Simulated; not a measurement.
Crystal: CuSiO3.

```xyz
10
Lattice="8.9581 0.0000 0.0000 0.0000 2.8603 0.0000 0.0000 0.0000 4.9182" Properties=species:S:1:pos:R:3 pbc="T T T"
Cu    0.0000    0.0000    2.4591
Cu    4.4791    0.0000    2.4591
Si    2.2395    1.4301    0.6007
Si    6.7186    1.4301    4.3175
O     6.7186    0.0000    0.2694
O     2.2395    0.0000    4.6489
O     0.8712    1.4301    1.4968
O     8.0869    1.4301    3.4214
O     3.6079    1.4301    1.4968
O     5.3503    1.4301    3.4214
```

The cell is a database's computed one.

```yaml
Program: an electronic-structure code
Task: relaxation of cell and atoms
Functional: LDA
Potentials_or_basis: built-in PAW
Cutoff: "420 eV (not typed: the program's choice for these potentials)"
k_mesh: 3 × 9 × 6
Occupations: fermi-dirac, width 0.05 eV
Spin: no spin polarisation
Hubbard_terms: Cu d U = 3 eV
```

At the start: volume 12.60 Å³/atom.

Task: Where does the relaxation end?

Result: It ends after 14 steps and the volume is 11.04 Å³/atom (-12.4 %); space group Pmma (No. 51, to 0.05 Å).

The path:
```csv
step,energy change (eV),largest force (eV/Å),volume (Å³)
1,0.0000,0.6074,126.02
2,-0.2261,0.2852,117.31
3,-0.2974,0.0592,109.17
4,-0.2879,0.1520,113.70
5,-0.2926,0.0676,113.09
6,-0.2933,0.0558,113.05
7,-0.2948,0.0131,112.85
8,-0.2958,0.0032,112.69
9,-0.2560,0.0018,112.69
10,-0.2705,0.0071,110.84
11,-0.2710,0.0049,110.76
12,-0.2609,0.0053,110.76
13,-0.2629,0.0023,110.44
14,-0.2610,0.0023,110.44
```

Final structure:
```yaml
crystal:
  lattice:
    - [8.47066, 0.00000, 0.00000]
    - [0.00000, 2.83938, 0.00000]
    - [0.00000, 0.00000, 4.59187]
  atoms:
    - { symbol: Cu, position: [0.00000, 0.00000, 0.50000] }
    - { symbol: Cu, position: [0.50000, 0.00000, 0.50000] }
    - { symbol: Si, position: [0.25000, 0.50000, 0.08867] }
    - { symbol: Si, position: [0.75000, 0.50000, 0.91133] }
    - { symbol: O, position: [0.75000, 0.00000, 0.09685] }
    - { symbol: O, position: [0.25000, 0.00000, 0.90315] }
    - { symbol: O, position: [0.09134, 0.50000, 0.28720] }
    - { symbol: O, position: [0.90866, 0.50000, 0.71280] }
    - { symbol: O, position: [0.40866, 0.50000, 0.28720] }
    - { symbol: O, position: [0.59134, 0.50000, 0.71280] }
```

Caveat: the plane-wave basis is chosen anew once the cell has moved, so the energies of steps on either side of that aren't comparable; the pressure holds a Pulay correction of +0.9 GPa for the finite cutoff; the run has no spin polarisation; U without spin polarisation on a metal has little footing; the PAW data sets come from PBE, with cores solved anew for the run's functional, which leaves a small shift of forces and pressure.

Time and hardware: the LDA+U cell relaxation behind this (10 atoms in its input) took 88 s on 4 threads of Arm Neoverse V1, with a peak memory of 0.66 GiB. The command was `dft run input.yaml --threads 4 --pin off --max-ram 11264MiB --backend cpu --events-out ev --progress --plain --runs-dir out`. The host was shared, and the program was a development build.
